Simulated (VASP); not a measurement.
# Relaxation of the cell: which ionic threshold (EDIFFG) is enough?

VASP 6.6.1, relaxation of the cell with PBEsol. Wanted: cell volume within 0.2 %; lattice lengths within 0.1 %; shortest distances from each atom, periodic images included within 0.005 Å.

For each material the setting was tightened step by step while the others stayed fixed. A value counts as enough if it and every tighter one keep the quantity within half of the tolerance of the tightest run.

| Material | Cell volume: ionic threshold (EDIFFG) | Lattice lengths: ionic threshold (EDIFFG) | Shortest distances from each atom, periodic images included: ionic threshold (EDIFFG) |
|---|---|---|---|
| MoTe₂ (P6_3/mmc) | -0.005 | -0.005 | ≤ -0.05 |
| CdS (P6_3mc) | -0.01 | > -0.005 | -0.02 |
| HfO₂ (Fm-3m) | -0.02 | ≤ -0.05 | ≤ -0.05 |
| Re (P6_3/mmc) | -0.02 | ≤ -0.05 | ≤ -0.05 |
| Li (Im-3m) | -0.02 | -0.02 | -0.02 |
| V (Im-3m) | -0.02 | -0.02 | ≤ -0.05 |

A ≤ means that even the loosest run tried was enough; a > means that the value before the tightest run was still off, so the need isn't settled.

Wall-clock times: PBEsol relaxation (5 runs), 9.1 min to 2.7 h each on 1 to 8 MPI ranks; PBEsol relaxation with spin-orbit coupling (4 atoms), 4.9 h on 8 MPI ranks. They ran on various AMD EPYC and Intel Xeon processors. The times give a sense of scale, and aren't a controlled comparison. The hosts were shared with other jobs, which can slow a run.
